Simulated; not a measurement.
Ag₂S: what changed settings do

All trials start from this input:

```yaml
crystal:
  lattice:
    - [0.0, 3.123988, 3.123988]
    - [3.123988, 0.0, 3.123988]
    - [3.123988, 3.123988, 0.0]
  atoms:
    - { symbol: Ag, position: [0.75, 0.75, 0.75] }
    - { symbol: Ag, position: [0.25, 0.25, 0.25] }
    - { symbol: S, position: [0.0, 0.0, 0.0] }
basis:
  ecutwfc: 420
kpoints:
  mp_grid: { grid: [6, 6, 6] }
hamiltonian:
  xc: pbe
scf:
  occupations: { method: gaussian, width: 0.1 }
output:
  forces: true
  stress: true
  eigenvalues: true
```

Command:

```bash
dft run input.yaml --threads 1 --pin off --max-ram 1331MiB --backend cpu --events-out ev --progress --plain --runs-dir out
```

The run converges in 6 SCF iterations on 16 irreducible k-points: pressure -0.32 GPa, no gap.

These settings were drawn at random to show what each does; none of the numbers is a converged property of the crystal. Each trial's input is given as a difference from the reference's; energies are extrapolated to zero smearing where there is one, and pressure is positive in compression.

**Question.** Trial 1 (volume scaled):

```diff
 crystal:
   lattice:
-    - [0.0, 3.123988, 3.123988]
-    - [3.123988, 0.0, 3.123988]
-    - [3.123988, 3.123988, 0.0]
+    - [0.0, 3.1852582219, 3.1852582219]
+    - [3.1852582219, 0.0, 3.1852582219]
+    - [3.1852582219, 3.1852582219, 0.0]
 kpoints:
-  mp_grid: { grid: [6, 6, 6] }
+  mp_grid: { grid: [4, 4, 4] }
 hamiltonian:
-  xc: pbe
+  xc: blyp
```

How does this run end?

**Answer.** The run converges in 7 SCF iterations on 8 irreducible k-points: pressure 1.42 GPa, no gap.

**Question.** Trial 2 (strained):

```diff
 crystal:
   lattice:
-    - [0.0, 3.123988, 3.123988]
-    - [3.123988, 0.0, 3.123988]
-    - [3.123988, 3.123988, 0.0]
+    - [0.1659826583, 3.3715996137, 3.2403205516]
+    - [3.1766760852, 0.136890773, 3.2694124369]
+    - [3.1669485709, 3.3909639847, 0.1466182873]
 basis:
+  precision: f64
 kpoints:
-  mp_grid: { grid: [6, 6, 6] }
+  mp_grid: { kspacing: 0.89 }
 scf:
+  n_extra_bands: 20
+  mixing: { beta: 0.03, ndim: 3, preconditioner: ldos }
+  initial_density: { chi_scale: 0, normalization: atom }
+  max_iter: 52
```

What does the program give?

**Answer.** The run converges in 11 SCF iterations on 8 irreducible k-points: energy 301 meV per atom above the reference, pressure -1.53 GPa, largest force 0.073 eV/Å.

**Question.** Trial 3 (atoms moved):

```diff
 crystal:
   atoms:
-    - { symbol: Ag, position: [0.75, 0.75, 0.75] }
-    - { symbol: Ag, position: [0.25, 0.25, 0.25] }
-    - { symbol: S, position: [0.0, 0.0, 0.0] }
+    - { symbol: Ag, position: [0.7682610365, 0.7343186841, 0.8107779615] }
+    - { symbol: Ag, position: [0.2566455068, 0.2296060143, 0.2305263762] }
+    - { symbol: S, position: [-0.0085996731, -0.0090105196, 0.0208093014] }
 basis:
-  ecutwfc: 420
+  ecutwfc: 390
 kpoints:
-  mp_grid: { grid: [6, 6, 6] }
+  mp_grid: { grid: [1, 1, 1], shift: [0.5, 0.5, 0.5] }
 hamiltonian:
+  dispersion: d3bjatm
 scf:
+  max_iter: 30
+  convergence: { dr2_threshold: "1e-10 eV" }
```

What happens?

**Answer.** The run converges in 11 SCF iterations on 1 irreducible k-point: pressure -4.43 GPa, largest force 3.222 eV/Å, gap on the sampled k-points 1.55 eV (the reference is a metal, so it comes from the sampling or the changed settings). It warns that the cutoff lies under the recommended one, 420 eV for these potentials.

**Question.** Trial 4:

```diff
 scf:
+  mixing: { algorithm: msr1, beta: 0.91, ndim: 2, preconditioner: ldos }
+  initial_density: { chi_scale: 0, normalization: atom }
+  max_iter: 78
```

What does the program give?

**Answer.** The run converges in 9 SCF iterations on 16 irreducible k-points: the reference's energy to 0.01 meV per atom, pressure -0.31 GPa, no gap.

**Question.** Trial 5:

```diff
 basis:
-  ecutwfc: 420
+  ecutwfc: "36 Ry"
+  ecutrho_ratio: 6
 kpoints:
-  mp_grid: { grid: [6, 6, 6] }
+  mp_grid: { grid: [4, 4, 4] }
 scf:
+  max_iter: 80
+  convergence: { dr2_threshold: "1e-5 eV" }
```

How does this run end?

**Answer.** The run converges in 6 SCF iterations on 8 irreducible k-points: energy 18.4 meV per atom above the reference, pressure -0.04 GPa, no gap. It warns that the SCF threshold is loose for the forces; that the SCF threshold is loose for the stress.

**Question.** Trial 6 (strained):

```diff
 crystal:
   lattice:
-    - [0.0, 3.123988, 3.123988]
-    - [3.123988, 0.0, 3.123988]
-    - [3.123988, 3.123988, 0.0]
+    - [0.0033647764, 3.1392873793, 3.08522672]
+    - [3.1684083005, -0.0238801288, 3.1124716252]
+    - [3.1277627213, 3.1258867054, 0.0167654503]
 kpoints:
-  mp_grid: { grid: [6, 6, 6] }
+  mp_grid: { grid: [7, 1, 1], shift: [0, 0, 0.5] }
 scf:
-  occupations: { method: gaussian, width: 0.1 }
+  occupations: { method: methfessel_paxton }
+  lower_state_search: "off"
```

How does this run end?

**Answer.** The run converges in 8 SCF iterations on 4 irreducible k-points: energy 301 meV per atom below the reference, pressure -4.82 GPa, largest force 1.989 eV/Å, gap on the sampled k-points 1.09 eV (the reference is a metal, so it comes from the sampling or the changed settings).

Wall-clock times with 3 atoms in the input: PBE+D3(BJ)+ATM single point, 1.5 s; BLYP single point, 2.6 s; PBE single point (5 runs), 1.6 to 3.9 s each. They ran on one thread (processor not recorded). Each time covers all that its run computed. The program was a development build.
